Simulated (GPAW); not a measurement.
NbW:

```
W Nb
1.0
     1.61743   -2.27363    0.00000
     1.61743    2.27363    0.00000
     0.00000    0.00000    4.59849
W Nb
1 1
Direct
  0.50000 0.50000 0.50000
  0.00000 0.00000 0.00000
```

The cell comes from a database or a generator and needn't be the stable form of this composition.

| Item | Value |
| --- | --- |
| Program | GPAW 26.7.0 |
| Task | relaxation of cell and atoms |
| Functional | PBEsol |
| Potentials or basis | PAW data sets generated in the run's folder for this functional |
| Cutoff | 600 eV |
| Basis | pw |
| k mesh | 7 × 7 × 4 |
| Occupations | fermi-dirac, width 0.05 eV |
| Spin | no spin polarisation |

At the start: pressure -7.3 GPa; volume 16.91 Å³/atom.

Q: How do energy, volume and symmetry change on relaxing?

A: Over 7 steps the energy falls by 15.0 meV/atom and the volume is 16.39 Å³/atom (-3.1 %); space group Cmmm (No. 65, to 0.05 Å).

The path:
```tsv
step	energy change (eV)	largest force (eV/Å)	pressure (GPa)	volume (Å³)
1	0.0000	0.0000	-7.30	33.82
2	-0.0203	0.0000	-3.59	33.27
3	-0.0278	0.0000	0.40	32.72
4	-0.0284	0.0000	0.33	32.73
5	-0.0298	0.0000	0.02	32.77
6	-0.0299	0.0000	-0.02	32.78
7	-0.0301	0.0000	-0.03	32.78
```

Final structure:
```
W Nb
1.0
     1.59083   -2.27773    0.00000
     1.59083    2.27773    0.00000
     0.00000    0.00000    4.52342
W Nb
1 1
Direct
  0.50000 0.50000 0.50000
  0.00000 0.00000 0.00000
```

Caveat: the real-space grid changes only in steps as the cell moves.

The PBEsol cell relaxation behind this (2 atoms in its input) took 1.8 min of wall time on one thread of Arm Neoverse V2. The host was shared with other jobs.
